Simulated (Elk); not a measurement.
## Deep levels in SiRh

```
CELL_PARAMETERS angstrom
2.98301 0.00000 0.00000
0.00000 2.98301 0.00000
0.00000 0.00000 2.98301
ATOMIC_POSITIONS crystal
Si 0.50000 0.50000 0.50000
Rh 0.00000 0.00000 0.00000
```

Atoms are numbered in the order listed.

Structure from Materials Project entry mp-10110 (possibly hypothetical), not relaxed further.

Spin polarisation is left out, and whether a magnetic state lies lower isn't shown here.

Computed with DFT, PBE, all-electron APW+lo, Dirac cores, scalar-relativistic bands in Elk 11.2.3 with local patches.

Sampling and basis: a Γ-centred 10×10×10 k mesh, Fermi–Dirac smearing of 0.0272 eV, R·Kmax = 8 on the mean sphere radius, lmax = 10, no spin polarisation; Elk's stock basis has no local orbital for empty d or f shells, so empty levels can lie too high; no run of a second program bears this one out, and levels, gaps and moments can depend on Elk's basis and start.

Levels are Kohn–Sham eigenvalues in eV below the Fermi level. Cores are solved by the Dirac equation on point nuclei, without Breit or QED terms; the bands are scalar-relativistic. These are initial-state values: measured binding energies are usually larger (except deep s levels of the heaviest atoms), while splittings and shifts carry over better.

Si1 (sphere radius 2.06 bohr, 11.82 e inside): 1s 1781.81, 2s 135.46, 2p1/2 91.94, 2p3/2 91.29
Rh2 (sphere radius 2.43 bohr, 43.79 e inside): 1s 23023.2, 2s 3334.2, 2p1/2 3086.7, 2p3/2 2942.1, 3s 592.97, 3p1/2 496.13, 3p3/2 471.25, 3d3/2 299.86, 3d5/2 294.95

Problem. What are the spin–orbit splittings of the core shells of Rh2?

Solution. 2p 144.6 eV, 3p 24.9 eV, 3d 4.9 eV.

Shifts from these values (positive: deeper below the Fermi level) under changes of the run:

| change | Si1 1s (eV) | Si1 2p3/2 (eV) | Rh2 1s (eV) | Rh2 3d5/2 (eV) |
| --- | --- | --- | --- | --- |
| volume scaled by 0.97 | +0.01 | +0.03 | +0.05 | +0.07 |
| functional AM05 | ? | ? | -27.85 | +0.10 |

Problem. What belongs in the row "functional AM05", column "Si1 1s (eV)"?

Solution. -6.80.

Problem. What belongs in the row "functional AM05", column "Si1 2p3/2 (eV)"?

Solution. -0.17.

Run times: 3 timed runs behind this (inputs of 2 atoms) needed 29 to 36 s of wall time each, on one thread of Arm Neoverse N1 (where recorded). Launch command of the longest: `OMP_NUM_THREADS=1 elk`. Some hosts were shared, so the times are rough.
